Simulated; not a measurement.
# MnFeAs (P4/nmm): equation of state

One table from this session's results is given with a row withheld; the runs are named, their logs left out.

Program: an electronic-structure code. Level of theory: DFT PBE, scalar-relativistic, plane waves, PAW. These are calculated values, not measurements.

Spin polarisation is switched off on purpose; where the compound carries moments, volume, stiffness and gap are then not the real material's.

### The structure to begin with

Symmetry: P4/nmm, No. 129, tetragonal system. The conventional cell has a = 3.585 Å, b = 3.585 Å, c = 5.731 Å, α = 90.00°, β = 90.00°, γ = 90.00°. Around Mn (site symmetry 4mm) lie 5 As at 2.32 to 2.55 Å and 4 Fe at 2.58 Å. Fe (site symmetry -4m2) is surrounded by 4 As at 2.38 Å and 4 Fe at 2.53 Å and 4 Mn at 2.58 Å. As (site symmetry 4mm) is surrounded by 5 Mn at 2.32 to 2.55 Å and 4 Fe at 2.38 Å.

Coordinates:

```
CELL_PARAMETERS angstrom
3.58453 0.00000 0.00000
0.00000 3.58453 0.00000
0.00000 0.00000 5.73120
ATOMIC_POSITIONS crystal
Mn 0.00000 0.50000 0.32360
Mn 0.50000 0.00000 0.67640
Fe 0.00000 0.00000 0.00000
Fe 0.50000 0.50000 0.00000
As 0.00000 0.50000 0.72790
As 0.50000 0.00000 0.27210
```

An earlier run at PBE left this cell at 12.273 Å³/atom and 0.00 GPa (12×12×8 mesh).

Volume factors to run: 0.980, 1.020, 0.960, 1.040.

Set-up of the first run:

Input file input.yaml:

```yaml
crystal:
  lattice:
    - [3.5604715146, 0.0, 0.0]
    - [0.0, 3.5604715146, 0.0]
    - [0.0, 0.0, 5.6927335023]
  atoms:
    - { symbol: Mn, position: [0.0, 0.5, 0.3235983607] }
    - { symbol: Mn, position: [0.5, 0.0, 0.6764016393] }
    - { symbol: Fe, position: [0.0, 0.0, 0.0] }
    - { symbol: Fe, position: [0.5, 0.5, 0.0] }
    - { symbol: As, position: [0.0, 0.5, 0.7279000632] }
    - { symbol: As, position: [0.5, 0.0, 0.2720999368] }
basis:
  ecutwfc: 420
  ecutrho_ratio: 4
kpoints:
  mp_grid: { grid: [12, 12, 8] }
hamiltonian:
  xc: pbe
scf:
  occupations: { method: gaussian, width: 0.05 }
output:
  forces: true
  stress: true
  eigenvalues: true
relax:
  f_tol: 0.01
  max_steps: 40
  cell: { stress_tol: 0.1, fix: [volume] }
```

Run with:

```
$ dft run input.yaml --threads 1 --pin off --max-ram 2560MiB --backend cpu --events-out ev --progress --plain --runs-dir out
```

Among the steps run: Volume × 0.980; Scaling the volume by 1.020; Scaling the volume by 0.960; Volume × 1.040.

One of the session's tables, all rows but one given; the rest of the session is left out.

It belongs to the step «The fit». 

```
volume (Å³/atom)  energy (meV/atom)  pressure (GPa)
          11.782              13.52            9.19
          12.028                  ?               ?
          12.273               0.00            0.00
          12.519               3.03           -3.86
          12.764              11.66           -7.31
```

Q: Estimate the row for volume (Å³/atom) = 12.028 from the others.

Worked estimate for «energy (meV/atom)». A straight line through the neighbours (11.782, 13.52) and (12.273, 0.00) gives 13.52 + (0.00 − 13.52) × (12.028 − 11.782) / (12.273 − 11.782) = 6.75; a parabola fitted to 3 rows on both sides gives 3.49.

As computed: energy (meV/atom): 3.24; pressure (GPa): 4.34. In «energy (meV/atom)» the line misses by +3.51 and the parabola by +0.25.

Time and hardware: 5 of the runs behind this (inputs of 6 atoms) needed 4.1 to 6.5 min of wall time each (median 4.7 min), on one thread of Arm Neoverse N1. The hosts were shared, so the times are rough. The program was a development build.
